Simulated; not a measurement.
Quadrupolar parameters in LiTaO₃

The cell is an entry of the Crystallography Open Database (COD).

Space group R3c:H (No. 161); a = 5.1533, c = 13.7806 Å, γ = 120.00°.

| site | Wyckoff | site symmetry | x | y | z |
| --- | --- | --- | --- | --- | --- |
| Li | 6a | 3. | 0.0000 | 0.0000 | 0.7091 |
| Ta | 6a | 3. | 0.0000 | 0.0000 | 0.0000 |
| O | 18b | 1 | 0.0403 | 0.3242 | 0.5918 |

One atom of each set is listed; the run and its k-mesh use a cell of 10 atoms with edges of 5.47, 5.47, 5.47 Å.

The numbers come from a DFT calculation (PBE, plane waves and PAW, scalar-relativistic, 420 eV cutoff, Γ-centred 7×7×7 k-points, Fermi–Dirac smearing 0.02 eV).

Conventions: |V_zz| ≥ |V_yy| ≥ |V_xx|, η = (V_xx − V_yy)/V_zz, C_Q = eQV_zz/h. ν_Q = 3|C_Q|/[2I(2I − 1)].

⁷Li: I = 3/2, Q = -40.10 mb; ¹⁸¹Ta: I = 7/2, Q = 3170 mb; 17O: I = 5/2, Q = -25.58 mb. Q values from Pyykkö, Mol. Phys. 116, 1328 (2018).

Task: Which values are expected at the nuclei?

Result: 

```csv
site,atoms,first shell,C_Q (MHz),η,ν_Q (MHz)
Li,2,6 O at 2.06–2.26 Å,-0.078,0.00,0.039
Ta,2,6 O at 1.95–2.02 Å,-56.9,0.00,4.07
O,6,"2 Ta at 1.95–2.02 Å, 2 Li at 2.06–2.26 Å; also 1 Li at 3.28 Å",-1.01,0.90,0.152
```

An axis of threefold or higher order runs through Li and Ta, so V_zz lies along it and η is zero.

At this cell the principal stresses reach 6 GPa in size with PBE, which can matter for small gradients. The largest force is 0.6 eV/Å, so the atoms aren't at the calculated equilibrium and relaxing them would move these values. Without spin–orbit coupling the gradients at and beside Ta can be off by some per cent, at some sites by more. With these PAW files V_zz is typically within 2 to 3 % of all-electron values, but misses above 10 % occur on Li, Ta.

The run behind this (10 atoms in its input) took 5.4 s (wall time) on 4 threads of Intel Xeon 6975P-C (Granite Rapids), with a peak memory of 0.61 GiB. Command: `dft run input.yaml --threads 4 --pin off --max-ram 8192MiB --backend cpu --events-out ev --progress --plain --runs-dir out`. The host was shared with other jobs. The program was a development build.
